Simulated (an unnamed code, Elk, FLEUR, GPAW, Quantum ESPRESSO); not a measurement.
## SrO: energy against volume and a worked fit

```
CELL_PARAMETERS angstrom
0.00000 2.56630 2.56630
2.56630 0.00000 2.56630
2.56630 2.56630 0.00000
ATOMIC_POSITIONS crystal
Sr 0.50000 0.50000 0.50000
O 0.00000 0.00000 0.00000
```

The cell was scaled at fixed shape and fractions and run with the unnamed code, all-electron LAPW, scalar-relativistic; PBEsol, k mesh 9 × 9 × 9 on the cell of 2 atoms, fermi-dirac occupations of 0.05 eV, no spin polarisation, no spin-orbit coupling. Energies are those that the program minimises, any entropy of the smearing included.

```tsv
V (Å³/atom)	energy over the lowest row (meV/atom)
15.8873	15.984
16.2253	6.001
16.5634	?
16.9014	0.000
17.2394	3.017
17.5774	9.488
17.9155	19.049
```

Problem. Fit the third-order Birch-Murnaghan form, give V0, B0 and B′, and predict the energy left open.

Solution. With y = (V0/V)^(2/3), E = E0 + (9 V0 B0/16) [(y - 1)³ B′ + (y - 1)² (6 - 4y)]. Least squares through the rows shown give V0 = 16.8014 Å³/atom, E0 = -0.172 meV, B0 = 93.87 GPa (1 eV/Å³ = 160.218 GPa) and B′ = 4.54, with a largest miss of 0.002 meV. At V = 16.5634 the form with these constants gives 0.842 meV; the run gave 0.842 meV an atom. Other set-ups at this level, from all their volumes (Å³/atom, GPa): Elk, all-electron APW+lo, large basis: V0 16.795, B0 93.65; FLEUR, all-electron, FLAPW: V0 16.800, B0 93.83; GPAW, PAW data sets generated for this functional: V0 16.920, B0 93.42; Quantum ESPRESSO, PseudoDojo 0.4.1 SR PBEsol standard: V0 16.769, B0 94.06.

The fit recovers the omitted energy to the printed precision, but that point lies close to the minimum and between computed volumes, so it tests interpolation rather than behaviour under strong compression. The curve is anharmonic, rising more steeply on compression than on expansion, as the positive B′ of 4.54 expresses. In an ionic oxide such as SrO, the long-range Madelung attraction varies slowly with distance, while the Pauli repulsion between the closed shells of Sr²⁺ and O²⁻ grows rapidly as they overlap, so the lattice stiffens when squeezed.

The all-electron volumes nearly coincide, whereas GPAW gives a distinctly larger one, 16.920 Å³/atom, probably reflecting its data sets. Its bulk modulus is the lowest, yet a mere shift along the fitted curve to that volume would soften the lattice considerably more than the listed 93.42 GPa implies. The difference therefore looks like a displacement of the whole energy curve rather than a different point on the same one. Agreement among the codes supports the numerical solution, not the accuracy of the functional for real SrO.

Wall-clock times with 2 atoms in the input, where recorded: PBEsol equation of state in the unnamed code, 49 s on one thread. The hosts were shared with other jobs. The unnamed code was a development build. The version of Quantum ESPRESSO was 7.5.
